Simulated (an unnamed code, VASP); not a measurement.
**BaO: VASP beside the unnamed code**

```
CELL_PARAMETERS angstrom
3.81293 0.00000 0.00000
-1.90646 3.30209 0.00000
0.00000 0.00000 6.64335
ATOMIC_POSITIONS crystal
Ba 0.33333 0.66667 0.25000
Ba 0.66667 0.33333 0.75000
O 0.00000 0.00000 0.50000
O 0.00000 0.00000 0.00000
```

The cell comes from a database or a generator and needn't be the stable form of this composition.

Alike in both runs: task single point; functional PBE; k mesh 9 × 9 × 4; occupations gaussian, width 0.02 eV; no spin polarisation.

|  | VASP | unnamed code |
| --- | --- | --- |
| version | VASP 6.6.1 | unnamed code |
| potentials or method | VASP PAW PBE potentials, release 64 (Ba_sv, O) | scalar-relativistic, plane waves, PAW |
| plane-wave cutoff (eV) | 520 | 420 |
| valence electrons in the cell | 32 | 32 |

|  | VASP | unnamed code | unnamed code less VASP |
| --- | --- | --- | --- |
| gap on the k mesh at the Fermi level (eV) | 2.42 | 2.56 | +0.137 |
| least direct gap on the mesh (eV) | 2.51 | 2.61 | +0.109 |

The functional is the same, so the differences come from potentials, cutoffs and numerics.

Caveats: spin-orbit coupling is left out, which moves the levels of the heavy elements; an odd mesh through Γ misses points on the zone boundary, where band edges often lie.

How long it took:

|  | VASP | unnamed code |
| --- | --- | --- |
| wall time | not given | 122 s |
| run on | 1 core | 1 thread |
| processor | Intel Xeon 6975P-C (Granite Rapids) | Arm Neoverse V2 |
| launch command | `mpirun -np 1 vasp_std > vasp.out` | `dft run input.yaml --threads 1 --pin off --max-ram 2560MiB --backend cpu --events-out ev --progress --plain --runs-dir out` |

Each time is that of a single run on a host shared with other jobs, which can slow it. A time includes anything else that the run computed. The unnamed code was a development build. These times show the scale of the cost.
